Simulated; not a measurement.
Rb2TiCl6 squeezed and stretched

A database entry relaxed whole under r2SCAN (Fm-3m):

```
Rb Ti Cl
1.0
     0.00000    5.00504    5.00504
     5.00504    0.00000    5.00504
     5.00504    5.00504    0.00000
Rb Ti Cl
2 1 6
Direct
  0.25000 0.25000 0.25000
  0.75000 0.75000 0.75000
  0.00000 0.00000 0.00000
  0.76515 0.23485 0.23485
  0.23485 0.76515 0.23485
  0.23485 0.76515 0.76515
  0.76515 0.23485 0.76515
  0.23485 0.23485 0.76515
  0.76515 0.76515 0.23485
```

The cell was scaled uniformly, its shape held, and the atoms relaxed at each volume with plane-wave PAW DFT (r2SCAN, 500 eV, 6×6×6 Γ-centred mesh, fermi-dirac occupations of width 0.020 eV; no spin, no spin-orbit coupling). One row is withheld.

```
volume (Å³/atom)  energy over the lowest (meV/atom)  pressure (GPa)  gap over mesh and path (eV)
          26.190                                5.3            1.11                        2.412
          26.747                                2.2            0.68                        2.426
          27.305                                0.5            0.31                        2.440
          27.862                                0.0            0.00                        2.454
          28.419                                  ?               ?                            ?
          28.976                                1.9           -0.51                        2.478
          29.534                                4.0           -0.70                        2.490
```

**Question.** Fit the pressures of the other rows to the third-order Birch-Murnaghan form.

**Answer.** With f = [(V₀/V)^(2/3) − 1]/2 and P = 3B₀f(1 + 2f)^(5/2)[1 + 3(B₀′ − 4)f/2], least squares gives V₀ = 27.85 Å³ an atom, B₀ = 14.7 GPa and B₀′ = 6.8; the rows miss the fit by less than 0.01 GPa. The slope of the energies differs from these pressures by less than 0.05 GPa.

**Question.** How does the gap move with volume?

**Answer.** A parabola in ln(V/V₀) through the other rows has the slope dE_g/d ln V = +0.7 eV at V₀, so by B₀ the gap moves by -44 meV a GPa: it narrows under pressure.

**Question.** What does the withheld row hold?

**Answer.** The fit gives -0.28 GPa at 28.419 Å³; the run gave -0.28 GPa and 0.5 meV an atom. Its gap is 2.466 eV, against 2.466 eV from the parabola.

Caveats: the shape of the cell was held; 0 K, fixed nuclei; the symmetry was kept, and this need not be the phase that is stable at 0 K; one mesh for all volumes; r2SCAN gaps lie as a rule under measured ones; the slope of the gap can be off by tens of per cent, more where shallow d levels or spin-orbit coupling act on the edges; pressure is positive in compression.

Run times: 8 timed runs behind this (inputs of 9 atoms) took 28 to 40 s of wall time each (median 31 s), on 4 threads of Intel Xeon Platinum 8488C (Sapphire Rapids). Launch command: `dft run input.yaml --threads 4 --pin off --max-ram 10240MiB --backend cpu --events-out ev --progress --plain --runs-dir out`. The hosts were shared with other jobs. The program was a development build.
